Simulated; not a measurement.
The system is NiO2.

```
Ni O
1.0
     2.79878    0.00000    0.00000
    -1.39939    2.42382    0.00000
     0.00000    0.00000    4.61827
Ni O
1 2
Cartesian
  0.0000 0.0000 2.3091
  0.0000 1.6159 1.3576
  1.3994 0.8079 3.2607
```

The cell comes from a database or a generator and needn't be the stable form of this composition.

Base run:

* Program: an electronic-structure code
* Functional: PBE
* Potentials or basis: built-in PAW
* Cutoff: 420 eV (not typed: the program's choice for these potentials)
* k mesh: 9 × 9 × 5
* Occupations: fermi-dirac, width 0.05 eV
* Spin: collinear spin, ferromagnetic start
* Starting moments: [1.5, 0.0, 0.0] μB
* Fixed moment: 1.5 μB

Its results: pressure 11.8 GPa; site moments Ni +0.85; O +0.28 μB; largest force 0.357 eV/Å.

**Question.** The run is repeated on the same cell with these changes: fixed moment from 1.5 μB to 2 μB; moments at the start from [1.5, 0.0, 0.0] to [2.0, 0.0, 0.0]. What comes out?

**Answer.** Pressure 15.5 GPa; site moments Ni +1.11; O +0.38 μB; largest force 0.515 eV/Å.

Caveats: the total moment is fixed, so each spin has its own Fermi level; a cell with one magnetic atom can't hold antiferromagnetic order, which such compounds often take; the thresholds are loose for stress.

Timing: of two timed runs behind this (PBE single point; inputs of 3 atoms), the shorter took 2.1 s of wall time and the longer 2.5 s, on 2 threads of Intel Xeon 6975P-C (Granite Rapids). Launch command: `dft run input.yaml --threads 2 --pin off --max-ram 5632MiB --backend cpu --events-out ev --progress --plain --runs-dir out`. The hosts were shared, so the times are rough. The program was a development build.
